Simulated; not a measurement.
## Sensitivity of the gradients in CaRh2O4 to the input

This input was run with an electronic-structure code:

```yaml
crystal:
  lattice:
    - [9.03738845, 0.0, 0.0]
    - [0.0, 3.12277276, 0.0]
    - [0.0, 0.0, 10.78767953]
  atoms:
    - { symbol: Ca, position: [0.76538195, 0.75, 0.66124279] }
    - { symbol: Ca, position: [0.23461805, 0.25, 0.33875721] }
    - { symbol: Ca, position: [0.26538195, 0.75, 0.83875721] }
    - { symbol: Ca, position: [0.73461805, 0.25, 0.16124279] }
    - { symbol: Rh, position: [0.59126278, 0.25, 0.90188769] }
    - { symbol: Rh, position: [0.40873722, 0.75, 0.09811231] }
    - { symbol: Rh, position: [0.09126278, 0.25, 0.59811231] }
    - { symbol: Rh, position: [0.90873722, 0.75, 0.40188769] }
    - { symbol: Rh, position: [0.94710558, 0.75, 0.88387488] }
    - { symbol: Rh, position: [0.05289442, 0.25, 0.11612512] }
    - { symbol: Rh, position: [0.44710558, 0.75, 0.61612512] }
    - { symbol: Rh, position: [0.55289442, 0.25, 0.38387488] }
    - { symbol: O, position: [0.58780644, 0.25, 0.57323338] }
    - { symbol: O, position: [0.41219356, 0.75, 0.42676662] }
    - { symbol: O, position: [0.08780644, 0.25, 0.92676662] }
    - { symbol: O, position: [0.91219356, 0.75, 0.07323338] }
    - { symbol: O, position: [0.95979498, 0.25, 0.2889169] }
    - { symbol: O, position: [0.04020502, 0.75, 0.7110831] }
    - { symbol: O, position: [0.45979498, 0.25, 0.2110831] }
    - { symbol: O, position: [0.54020502, 0.75, 0.7889169] }
    - { symbol: O, position: [0.88195065, 0.25, 0.52739753] }
    - { symbol: O, position: [0.11804935, 0.75, 0.47260247] }
    - { symbol: O, position: [0.38195065, 0.25, 0.97260247] }
    - { symbol: O, position: [0.61804935, 0.75, 0.02739753] }
    - { symbol: O, position: [0.69284046, 0.75, 0.33261103] }
    - { symbol: O, position: [0.30715954, 0.25, 0.66738897] }
    - { symbol: O, position: [0.19284046, 0.75, 0.16738897] }
    - { symbol: O, position: [0.80715954, 0.25, 0.83261103] }
kpoints:
  mp_grid: { grid: [3, 8, 3] }
scf:
  occupations: { method: tetrahedron }
hamiltonian:
  xc: pbe
  pseudopotentials: { kind: paw }
  hubbard: { sites: [{ species: Rh, l: d, u_eff: 1.0 }], double_counting: amf }
output:
  forces: true
  stress: true
  populations: true
  efg:
    quadrupole_moments_barn: { Ca: -0.0408, O: -0.02558 }
    contact_densities: true
basis:
  ecutwfc: "22.0 Ry"
```

It converged. Of its output the block on the nuclei alone is shown, without the SCF iterations, energies, forces and stress (one atom of each set):

```
--- PAW observables at the nuclei: V_zz in 10²¹ V/m², potentials from the cell's mean, atoms counted from 1 ---
  atom   1  Ca V_zz =    -0.951370   η = 0.0014   by run symmetry: allowed   C_q = +0.9386 MHz
            electrostatic potential = -2221.595383 V   contact ρ = 41253.119373 e/Å³
  atom   5  Rh V_zz =    -4.189525   η = 0.1966   by run symmetry: allowed
            electrostatic potential = -7019.254323 V   contact ρ = 789864.289504 e/Å³
  atom   9  Rh V_zz =    -2.573556   η = 0.9613   by run symmetry: allowed
            electrostatic potential = -7019.140324 V   contact ρ = 789863.808178 e/Å³
  atom  13  O  V_zz =    -3.983371   η = 0.3430   by run symmetry: allowed   C_q = +2.4638 MHz
            electrostatic potential = -626.956217 V   contact ρ = 2157.829855 e/Å³
  atom  17  O  V_zz =   -12.002348   η = 0.2876   by run symmetry: allowed   C_q = +7.4237 MHz
            electrostatic potential = -627.110272 V   contact ρ = 2156.857586 e/Å³
  atom  21  O  V_zz =    -4.357819   η = 0.2061   by run symmetry: allowed   C_q = +2.6954 MHz
            electrostatic potential = -627.041469 V   contact ρ = 2157.604714 e/Å³
  atom  25  O  V_zz =    -6.957766   η = 0.2889   by run symmetry: allowed   C_q = +4.3035 MHz
            electrostatic potential = -627.006985 V   contact ρ = 2157.489368 e/Å³
```

(1) Can these gradients be trusted, and how do they compare with a run on standard settings?

Answers

(1) Not as converged values. Against the standard input the change is `hamiltonian.hubbard`: not typed → {sites: [{species: Rh, l: d, u_eff: 1.0}], double_counting: amf}; `scf.occupations.width`: 0.02 → not typed; `scf.occupations.method`: fermi_dirac → tetrahedron; `basis.ecutwfc`: not typed → 22.0 Ry. A site carries the number of its first atom; V_zz in 10²¹ V/m².

```
site  atom  V_zz standard  η standard  V_zz here  η here
  Ca     1          -0.95        0.10      -0.95    0.00
 Rh5     5          -4.43        0.38      -4.19    0.20
 Rh9     9          -2.57        0.70      -2.57    0.96
 O13    13          -4.14        0.36      -3.98    0.34
 O17    17         -12.85        0.28     -12.00    0.29
 O21    21          -4.58        0.21      -4.36    0.21
 O25    25          -7.31        0.29      -6.96    0.29
```

The largest change of V_zz is on O17, from -12.85 to -12.00. In per cent, |V_zz| changes by +1 on Ca, -5 to 0 on Rh, -7 to -4 on O (all sites that start above 0.5). Where |V_zz| stays above 0.1, η moves most on Rh9, from 0.70 to 0.96. SCF iterations: 8 and 14. New warnings: band table not solved further, cutoff below recommended, tetrahedron derivatives may miss energy slope. In the changed run the cutoff of 299 eV lies below the one recommended for these PAW files, so its values aren't converged ones.

On the reference run: At this cell the principal stresses reach 5 GPa in size with PBE, which can matter for small gradients. Without spin–orbit coupling (the program notes it for Rh) the gradients can shift by some per cent, and by up to a factor of two, as the program warns. With these PAW files V_zz is typically within 2 to 3 % of all-electron values, but misses above 10 % occur on Rh. With a gap of 0.8 eV on this mesh, small gradients can still move by 0.1 × 10²¹ V/m² or more as the k-mesh gets denser.

Of two timed runs behind this (inputs of 28 atoms), the shorter took 1.7 min of wall time and the longer 1.9 min, on one thread of Arm Neoverse V1. Launch command: `dft run input.yaml --threads 1 --pin off --max-ram 3072MiB --backend cpu --events-out ev --progress --plain --runs-dir out`. The hosts were shared, and the program was a development build.
